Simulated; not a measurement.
# NbRu: energy against volume and a worked fit

```yaml
crystal:
  lattice:
    - [3.18400, 0.00000, 0.00000]
    - [0.00000, 3.18400, 0.00000]
    - [0.00000, 0.00000, 3.18400]
  atoms:
    - { symbol: Ru, position: [0.50000, 0.50000, 0.50000] }
    - { symbol: Nb, position: [0.00000, 0.00000, 0.00000] }
```

The cell was scaled at fixed shape and fractions and run with an electronic-structure code, all-electron LAPW, scalar-relativistic; PBEsol, k mesh 8 × 8 × 8 on the cell of 2 atoms, fermi-dirac occupations of 0.05 eV, no spin polarisation, no spin-orbit coupling. Energies are those that the program minimises, any entropy of the smearing included. For a metal such a mesh isn't converged to the digits shown.

```csv
V (Å³/atom),energy over the lowest row (meV/atom)
15.1711,4.95
15.4939,0.00
15.8167,5.57
16.1395,20.58
16.4623,?
16.7850,75.10
17.1078,112.93
```

Problem. Fit the third-order Birch-Murnaghan form, give V0, B0 and B′, and predict the energy left open.

Solution. With y = (V0/V)^(2/3), E = E0 + (9 V0 B0/16) [(y - 1)³ B′ + (y - 1)² (6 - 4y)]. Least squares through the rows shown give V0 = 15.4785 Å³/atom, E0 = -0.02 meV, B0 = 251.8 GPa (1 eV/Å³ = 160.218 GPa) and B′ = 4.29, with a largest miss of 0.01 meV. At V = 16.4623 the form with these constants gives 44.05 meV; the run gave 44.06 meV an atom.

The minimum lies at 15.4785 Å³/atom, so the cell as listed, at 16.1395 Å³/atom, is stretched relative to the PBEsol equilibrium. A bulk modulus of 251.8 GPa marks a stiff metal, as expected from the d-band filling: combining a group 5 with a group 8 element brings the average filling near the middle of the band, where bonding states are largely occupied and most antibonding ones empty. The energy climbs more steeply on compression than on expansion, since overlap repulsion grows quickly while d-d bonding weakens more gradually. The close match at the omitted volume shows that the curve is smooth, but it is an interpolation and no independent test of the functional. With only one row below the minimum, B′ is drawn mainly from the expanded side and is a weak basis for extrapolation to high pressure. Nor does resistance to uniform compression establish stability against shear, which matters here because the cubic CsCl-type phase of NbRu is known as a high-temperature form that distorts tetragonally on cooling.

Cost: the PBEsol equation of state behind this (2 atoms in its input) took 1.7 min of wall time on one thread of Arm Neoverse V2. The host was shared, so the time is rough. The program was a development build.
